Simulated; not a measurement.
**LaNiSn: what a change of hamiltonian.hubbard, scf.algorithm, kpoints.mp_grid.grid does**

Level of theory: PBEsol, no spin polarisation, scalar-relativistic; plane waves to 420 eV (PAW set soft_2), k-mesh 6×8×4. These are the settings of the reference run.

Cell:

```
La Ni Sn
1.0
     7.77229    0.00000    0.00000
     0.00000    4.68583    0.00000
     0.00000    0.00000    7.08910
La Ni Sn
4 4 4
Direct
  0.53489 0.75000 0.68034
  0.03489 0.75000 0.81966
  0.96511 0.25000 0.18034
  0.46511 0.25000 0.31966
  0.16995 0.25000 0.57552
  0.66995 0.25000 0.92448
  0.33005 0.75000 0.07552
  0.83005 0.75000 0.42448
  0.82413 0.25000 0.60295
  0.32413 0.25000 0.89705
  0.67587 0.75000 0.10295
  0.17587 0.75000 0.39705
```

The reference run of this cell is solved again as a single point with these keys changed:

| key | reference run | changed run |
| --- | --- | --- |
| hamiltonian.hubbard | not typed | {sites: [{species: La, l: f, u_eff: 5.0}], double_counting: fll} |
| scf.algorithm | not typed | density_mixing |
| kpoints.mp_grid.grid | [6, 8, 4] | [8, 10, 5] |

**Question.** Does this change matter?

**Answer.** 

```
            quantity  reference run  changed run
      pressure (GPa)            0.0          1.3
largest force (eV/Å)           0.00         0.08
gap on the mesh (eV)           0.00         0.00
```

The Hamiltonian isn't the same, so energies aren't compared. It took 11 iterations.

Caveats: the reference run: a metal with Cr, Mn, Fe, Co or Ni was run without spin, and may be magnetic; a single point, atoms not relaxed again; a change of U can also leave the f or d shell in another state.

Of two timed runs behind this (inputs of 12 atoms), the shorter took 30 s of wall time and the longer 3.1 min, on 8 threads of Arm Neoverse V2. Of these: PBEsol cell relaxation, 3.1 min. Launch command: `dft run input.yaml --threads 8 --pin off --max-ram 14336MiB --backend cpu --events-out ev --progress --plain --runs-dir out`. The hosts were shared, and the program was a development build.
